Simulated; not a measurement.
A plane-wave DFT run (scalar-relativistic PAW potentials unless the input names others): input and command.

```yaml
crystal:
  lattice:
    - [0.0, 4.377926992, 4.377926992]
    - [4.377926992, 0.0, 4.377926992]
    - [4.377926992, 4.377926992, 0.0]
  atoms:
    - { symbol: Rb, position: [0.75, 0.75, 0.75] }
    - { symbol: Rb, position: [0.5, 0.5, 0.5] }
    - { symbol: Rb, position: [0.25, 0.25, 0.25] }
    - { symbol: Bi, position: [0.0, 0.0, 0.0] }
basis:
  ecutwfc: 420
kpoints:
  mp_grid: { grid: [8, 8, 8] }
hamiltonian:
  xc: pbesol
scf:
  occupations: { method: gaussian, width: 0.01 }
  convergence: { dr2_threshold: 1.0e-08 }
output:
  forces: true
  eigenvalues: true
  stress: true
```

```bash
dft run input.yaml --threads 1 --pin off --max-ram 1331MiB --backend cpu --events-out ev --progress --plain --runs-dir out
```

Abridged log:
```
Warning: output.stress: scf.convergence.dr2_threshold = 1e-8 eV is looser than the 4e-10 eV advised for a printed stress (1e-10 eV for each atom of the cell: 4). ...
Pseudopotentials: kind: paw
Pseudopotential: Rb, paw, valence charge 9, recommended cutoff 420 eV (normal)
Pseudopotential: Bi, paw, valence charge 15, recommended cutoff 420 eV (normal)
Functional definition: PBEsol
Crystal: 4 atoms, lattice volume = 167.817 Å³
Basis set: ecut = 420 eV, 3287 PW (Γ), exchange–correlation on 90×90×90 points (8 copies of the dense FFT grid, shifted against one another)
Bands: 26, of which v1, the nominal top of the filled ones, is band 21 counted from 1 (20 counted from 0)
Symmetry: 48 space group operations
Space group: Fm-3m (ITA 225), of the structure as read, at distance tolerance 5.5e-5 Å
k-points: 29 of 512
Initial density: superposition of atomic densities (neutral atoms: chi_scale 0, normalization atom), corrected by the library's trained network
Initial wavefunctions: pseudopotential atomic-orbital guess
Functional: x = pbesol(κ = 0.804, μ = 0.12345679), c = pbesol(β = 0.046)
SCF iter   1: F=—  HF=-21894.278927 eV  |F-HF|=—  |Δ(HF+E_count)|=         —  Δρ=1.14e-3  dr2=1.81e-3  ethr=1.77e-3  ⟨swp⟩=8.6  Hψ=3778  notcnv=0
SCF iter   2: F=—  HF=-21894.278749 eV  |F-HF|=—  |Δ(HF+E_count)|=   1.78e-4  Δρ=6.16e-4  dr2=6.05e-4  ethr=4.32e-6  ⟨swp⟩=3.6  Hψ=2237  notcnv=0  defer=29
SCF iter   3: F=—  HF=-21894.278680 eV  |F-HF|=—  |Δ(HF+E_count)|=   6.96e-5  Δρ=2.31e-4  dr2=7.66e-5  ethr=1.44e-6  ⟨swp⟩=2.0  Hψ=1284  notcnv=0
automatic band count: iteration 3 solves 25 bands in place of 26: the levels show a gap, and the empty bands left out lie too high to hold charge; the band table lists the bands solved (type scf.n_extra_bands for more)
SCF iter   4: F=—  HF=-21894.278698 eV  |F-HF|=—  |Δ(HF+E_count)|=   1.83e-5  Δρ=5.38e-5  dr2=4.06e-6  ethr=1.82e-7  ⟨swp⟩=2.6  Hψ=1173  notcnv=0
SCF iter   5: F=—  HF=-21894.278793 eV  |F-HF|=—  |Δ(HF+E_count)|=   9.46e-5  Δρ=8.26e-6  dr2=1.76e-7  ethr=9.67e-9  ⟨swp⟩=2.0  Hψ=1249  notcnv=0
SCF iter   6: F=—  HF=-21894.278793 eV  |F-HF|=—  |Δ(HF+E_count)|=   8.57e-8  Δρ=2.46e-6  dr2=2.06e-8  ethr=4.19e-10  ⟨swp⟩=2.4  Hψ=1221  notcnv=0
SCF iter   7: F=-21894.278793 eV  HF=-21894.278793 eV  |F-HF|=7.06e-10  |Δ(HF+E_count)|=  7.28e-11  Δρ=6.97e-7  dr2=8.62e-10  ethr=2.38e-11  ⟨swp⟩=5.8  Hψ=2739  notcnv=0
SCF 1 converged in 7 iterations: F = -21894.278793 eV  dr2 = 8.62e-10
SCF converged after 7 iterations
Free energy (F): -21894.278793 eV
Harris-Foulkes:  -21894.278793 eV  (|F-HF|=7.06e-10)
Internal energy: -21894.278793 eV  (E = F + TS)
E sigma→0 (E₀):  -21894.278793 eV
Fermi energy:    5.776999 eV
--- Forces (eV/Å), atoms counted from 1 ---
  atom   1  Rb     0.00000000     0.00000000     0.00000000
  atom   2  Rb     0.00000000     0.00000000     0.00000000
  atom   3  Rb     0.00000000     0.00000000     0.00000000
  atom   4  Bi     0.00000000     0.00000000     0.00000000
--- Stress (GPa, compression-positive) ---
        0.653749       0.000000       0.000000
        0.000000       0.653749       0.000000
        0.000000       0.000000       0.653749
  P = ⅓ Tr σ = 0.6537 GPa (6.537 kbar)
```

Apart from outputs and empty bands, the input differs from a reference run on usual settings in scf.convergence.dr2_threshold: not typed → 1e-08. The reference, at the same geometry (not necessarily relaxed), gave pressure 0.65 GPa, largest force 0.000 eV/Å, gap on the mesh 0.19 eV. This run converged in 7 SCF iterations (reference: 6) with an energy at zero smearing within 0.01 meV/atom of the reference's, pressure 0.65 GPa, largest force 0.000 eV/Å, gap on the mesh 0.19 eV.

Of two timed runs behind this (inputs of 4 atoms), the shorter took 10 s of wall time and the longer 11 s, on one thread (processor not recorded). Among them: PBEsol single point, 10 s. The program was a development build.
